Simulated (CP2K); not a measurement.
Crystal: LaSe.

```
La Se
1.0
     3.71358    0.00000    0.00000
     0.00000    3.71358    0.00000
     0.00000    0.00000    3.71358
La Se
1 1
Direct
  0.00000 0.00000 0.00000
  0.50000 0.50000 0.50000
```

The cell comes from a database or a generator and needn't be the stable form of this composition.

Base run:

* Program: CP2K 2026.2
* Functional: RPBE
* Potentials or basis: GTH_POTENTIALS La GTH-PBE-q11; POTENTIAL_UZH Se GTH-PBE-q6; TZVP-MOLOPT-SR-GTH, TZVP-MOLOPT-PBE-GTH basis
* Density cutoff: 6123 eV
* k mesh: 7 × 7 × 7
* Occupations: gaussian, width 0.1 eV
* Spin: no spin polarisation

Its results: band gap on the k mesh none (metal or under the smearing width); pressure 2.7 GPa.

Problem. The run is repeated on the same cell with these changes: functional from RPBE to PBE. What comes out?

Solution. Band gap on the k mesh none (metal or under the smearing width); pressure 1.1 GPa.

PBE binds more tightly than RPBE, so the same cell stands under less pressure.

Caveats: the basis of atomic orbitals isn't converged, which shifts pressures, moduli and gaps; the potentials were made for another functional, which shifts forces and pressure (some runs).

Wall times with 2 atoms in the input: RPBE single point, 45 s; PBE single point, 53 s. They ran on one thread of Arm Neoverse V2. Launch command: `OMP_NUM_THREADS=1 cp2k.psmp -i lase_scf.inp -o lase_scf.out`. This isn't a like-for-like benchmark. The hosts were shared with other jobs.
